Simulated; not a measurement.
# Calculated gradients around a point defect for ZnO with Se replacing O

Defect: Se replacing O, neutral cell, 32 atoms; a supercell of ZnO (wurtzite type, P6_3mc) built from a structure deposited in the COD, with the ions relaxed around the defect (PBE).

```cif
data_Zn16SeO15
_symmetry_space_group_name_H-M 'P3m1'
_symmetry_Int_Tables_number 156
_cell_length_a 6.4986
_cell_length_b 6.4986
_cell_length_c 10.4114
_cell_angle_alpha 90.000
_cell_angle_beta 90.000
_cell_angle_gamma 120.000
loop_
_atom_site_label
_atom_site_type_symbol
_atom_site_symmetry_multiplicity
_atom_site_Wyckoff_symbol
_atom_site_fract_x
_atom_site_fract_y
_atom_site_fract_z
Zn1 Zn 3 d 0.8150 0.1850 0.2658
Zn2 Zn 3 d 0.8302 0.1698 0.7409
Zn7 Zn 1 b 0.3333 0.6667 0.2432
Zn8 Zn 1 b 0.3333 0.6667 0.7609
Zn9 Zn 1 a 0.0000 0.0000 0.9554
Zn10 Zn 1 a 0.0000 0.0000 0.4978
Zn11 Zn 3 d 0.9941 0.4971 0.0004
Zn12 Zn 3 d 0.0110 0.5055 0.5042
Se Se 1 a 0.0000 0.0000 0.1785
O18 O 1 a 0.0000 0.0000 0.6900
O19 O 3 d 0.9987 0.4994 0.1903
O20 O 3 d 0.0089 0.5045 0.6911
O25 O 3 d 0.8300 0.1700 0.4526
O26 O 3 d 0.8276 0.1724 0.9290
O31 O 1 b 0.3333 0.6667 0.4346
O32 O 1 b 0.3333 0.6667 0.9488
```

One atom of each set is listed.

Level of theory: DFT, PBE, plane waves and PAW, scalar-relativistic, 420 eV cutoff, Γ-centred 3×3×2 k-points, Fermi–Dirac smearing 0.01 eV.

C_Q = eQV_zz/h, which is 24.18 MHz for Q = 1 b and V_zz = 10²¹ V/m²; η = (V_xx − V_yy)/V_zz.

Moments used: Q(67Zn) = 122.0 mb; Q(17O) = -25.58 mb. A dash for C_Q marks nuclei without such a moment.

The last gradient column comes from a run on the pure host: its own cell of 4 atoms at the same lattice, PBE, 12×12×7 k-points, ions relaxed with PBE. Small differences can come from the two k-meshes. Its pressure is 5 GPa.

Q: List the sites by distance from the defect with their parameters.

A: The run is not spin-polarised.

| site | atoms alike | distance (Å) | V_zz (10²¹ V/m²) | η | C_Q (MHz) | V_zz (η) in the pure host |
| --- | --- | --- | --- | --- | --- | --- |
| Se | 1 | 0.00 | 4.95 | 0.00 | – | O -0.27 (0.00) |
| Zn1 | 3 | 2.27 | 2.64 | 0.15 | 7.78 | 0.52 (0.00) |
| Zn9 | 1 | 2.32 | 5.09 | 0.00 | 15.0 | 0.52 (0.00) |
| O26 | 3 | 3.24 | -2.70 | 0.92 | 1.67 | -0.27 (0.00) |
| O19 | 3 | 3.25 | -4.15 | 0.80 | 2.56 | -0.27 (0.00) |
| Zn10 | 1 | 3.32 | 1.87 | 0.00 | 5.50 | 0.52 (0.00) |
| Zn8 | 1 | 5.74 | -1.23 | 0.00 | -3.62 | 0.52 (0.00) |
| O20 | 3 | 6.03 | -0.84 | 0.61 | 0.522 | -0.27 (0.00) |

The nearest sites are listed, then the nearest (where missing) and the farthest of each element: 8 of 16 sites, with |V_zz| up to 2.20 on the others.

Against the pure host, among the host's own atoms, the gradient tensor moves most on Zn9 at 2.32 Å, by 4.57 along its most changed direction (V_zz from 0.52 to 5.09); on O20, the farthest listed (6.03 Å), it moves by 0.63. On Zn1 and O19 the largest value lies along another axis than in the host, so the two V_zz can't be compared directly. On Zn8 the defect's part outweighs the host's, and V_zz turns sign along the same axis.

The impurity has 4 Zn at 2.27–2.32 Å; also 1 Zn at 3.32 Å.

The defect repeats with the cell of 32 atoms, so it feels its images. O19, Zn8 and O20 lie about as near to a second image as to the first, so V_zz and η there (zeros too) aren't those beside a lone defect. The relaxation keeps the site symmetry 3m of the start, so the impurity can move only along its axis; a start off the site could end lower. With a gap of 0.3 eV on this mesh, small gradients can still move by 0.1 × 10²¹ V/m² or more as the k-mesh gets denser. The cell keeps the host's lattice, and with the defect in it the PBE pressure is 11 GPa. Where η is near 1 the sign of V_zz means little.

Timing: of two timed runs behind this (inputs of 4 to 32 atoms), the shorter needed 39 s of wall time and the longer 5.1 min, on one thread of Arm Neoverse N1 or Arm Neoverse V2. Launch command: `dft run input.yaml --threads 1 --pin off --max-ram 3072MiB --backend cpu --events-out ev --progress --plain --runs-dir out`. The machines were shared with other jobs. The program was a development build.
